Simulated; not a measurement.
The system is NbTe2.

```xyz
3
Lattice="3.7205 0.0000 0.0000 -1.8602 3.2220 0.0000 0.0000 0.0000 7.1483" Properties=species:S:1:pos:R:3 pbc="T T T"
Te    0.0000    2.1480    1.8183
Te    1.8602    1.0740    5.3300
Nb    0.0000    0.0000    0.0000
```

Measurements of this composition are mostly on another form, of space group No. 12.

- Program: an electronic-structure code
- Task: relaxation of cell and atoms
- Functional: RPBE
- Potentials or basis: built-in PAW
- Cutoff: 420 eV (not typed: the program's choice for these potentials)
- k mesh: 8 × 8 × 4
- Occupations: fermi-dirac, width 0.05 eV
- Spin: no spin polarisation

At the start: volume 28.56 Å³/atom.

Problem. Where does the relaxation end?

Solution. It ends after 19 steps and the volume is 37.58 Å³/atom (+31.6 %); space group P-3m1 (No. 164, to 0.05 Å).

The path:
| step | energy change (eV) | largest force (eV/Å) | volume (Å³) |
| --- | --- | --- | --- |
| 1 | 0.0000 | 0.1830 | 85.69 |
| 2 | -0.0125 | 0.2998 | 89.28 |
| 3 | -0.0309 | 0.0440 | 92.09 |
| 4 | -0.0451 | 0.1417 | 94.51 |
| 5 | -0.0519 | 0.0064 | 97.96 |
| 6 | -0.0521 | 0.0054 | 98.17 |
| 7 | -0.0521 | 0.0064 | 98.38 |
| 8 | -0.0594 | 0.0064 | 98.38 |
| 9 | -0.0635 | 0.0096 | 100.42 |
| 10 | -0.0681 | 0.0445 | 104.41 |
| 11 | -0.0694 | 0.0546 | 108.18 |
| 12 | -0.0696 | 0.0206 | 108.32 |
| 13 | -0.0696 | 0.0009 | 108.34 |
| 14 | -0.0716 | 0.0009 | 108.34 |
| 15 | -0.0718 | 0.0029 | 109.70 |
| 16 | -0.0718 | 0.0115 | 111.82 |
| 17 | -0.0718 | 0.0012 | 112.41 |
| 18 | -0.0717 | 0.0006 | 112.75 |
| 19 | -0.0723 | 0.0005 | 112.75 |

Final structure:
```
Te Nb
1.0
     3.70038    0.00000    0.00000
    -1.85019    3.20462    0.00000
     0.00000    0.00000    9.50780
Te Nb
2 1
Direct
  0.33333 0.66667 0.19562
  0.66667 0.33333 0.80438
  0.00000 0.00000 0.00000
```

Caveat: the volume moved by over 15 %; the plane-wave basis is chosen anew once the cell has moved, so the energies of steps on either side of that aren't comparable; this functional lacks dispersion, which binds the layers, so the pressure and a relaxed spacing across them are unreliable, and here the layers came unbound; the PAW data sets come from PBE, with cores solved anew for the run's functional, which leaves a small shift of forces and pressure.

Run time: the RPBE cell relaxation behind this (3 atoms in its input) needed 43 s of wall time on 2 threads of Intel Xeon 6975P-C (Granite Rapids), with a peak memory of 0.49 GiB. Launch command: `dft run input.yaml --threads 2 --pin off --max-ram 5632MiB --backend cpu --events-out ev --progress --plain --runs-dir out`. The host was shared with other jobs. The program was a development build.
